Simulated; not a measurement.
Level of theory: DFT PBE, scalar-relativistic, plane waves, PAW. Settings: cutoff 420 eV, Γ-centred meshes no coarser than 0.19 Å⁻¹ for metals and 0.3 Å⁻¹ for insulators (2π included), Gaussian smearing.

These are static lattice energies at zero pressure. The comparison covers the computed candidates alone. No dispersion correction is applied, so the spacing between layers, chains or molecules is poorly fixed, and with it the volume and density (MnI2 P-3m1, MnI2 P6_3/mmc). Spin–orbit coupling is left out. Compounds of this kind are mostly antiferromagnets with correlated d electrons. The runs began with parallel moments and used no Hubbard U, so such a phase can lie too high, and one that is known to be stable (NiO, say) can come out unstable. Magnetic atoms first started from parallel or listed moments, and other orders weren't tried. The functional can misorder magnetic and non-magnetic phases.

3 distinct structures were compared, and only named types are asked about.

**Question.** Which is lower for MnI2, the cadmium iodide or the 2H molybdenite structure, and by how much?

**Answer.** The cadmium iodide structure, by 135 meV/atom. It takes 39.0 Å³/atom against 37.8.

Cost: 5 of the runs behind this (PBE cell relaxation; inputs of 3 to 20 atoms) needed 35 s to 3.8 min of wall time each (median 92 s), on 1 to 4 threads of Arm Neoverse V1 or Intel Xeon Platinum 8259CL (Skylake/Cascade Lake), where recorded. Some hosts were shared, so the times are rough. The program was a development build.
